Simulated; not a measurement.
Crystal: NbB2.

```xyz
3
Lattice="3.0860 0.0000 0.0000 -1.5430 2.6726 0.0000 0.0000 0.0000 3.3060" Properties=species:S:1:pos:R:3 pbc="T T T"
Nb    0.0000    0.0000    0.0000
B     1.5430    0.8909    1.6530
B     0.0000    1.7817    1.6530
```

Base run:

```yaml
Program: an electronic-structure code
Functional: PBEsol
Potentials_or_basis: all-electron LAPW, scalar-relativistic
Cutoff: 271 eV (chosen from the basis error)
Basis_error_allowed: 0.002 eV/atom
k_mesh: 10 × 10 × 8
Occupations: fermi-dirac, width 0.05 eV
Spin: no spin polarisation
Hubbard_terms: Nb d U = 6 eV
```

Its results: band gap on the k mesh none (metal or under the smearing width); pressure 2.4 GPa.

Problem. The run is repeated on the same cell with these changes: hubbard terms from Nb d U = 6 eV to none. What comes out?

Solution. Band gap on the k mesh none (metal or under the smearing width); pressure 0.4 GPa.

Caveats: the density of states is complete only up to the lowest level of the last band computed; U is the effective U less J, on atomic orbitals that reach past the spheres (some runs); U without spin polarisation on a metal has little footing (some runs); the U is typed as a test and isn't derived for this compound (some runs).

Of two timed runs behind this (inputs of 3 atoms), the shorter took 6 s of wall time and the longer 8.2 s, on 2 threads of Arm Neoverse V2. Launch command: `dft run input.yaml --threads 2 --pin off --max-ram 8192MiB --backend cpu --events-out ev --progress --plain --runs-dir out`. The hosts were shared with other jobs. The program was a development build.
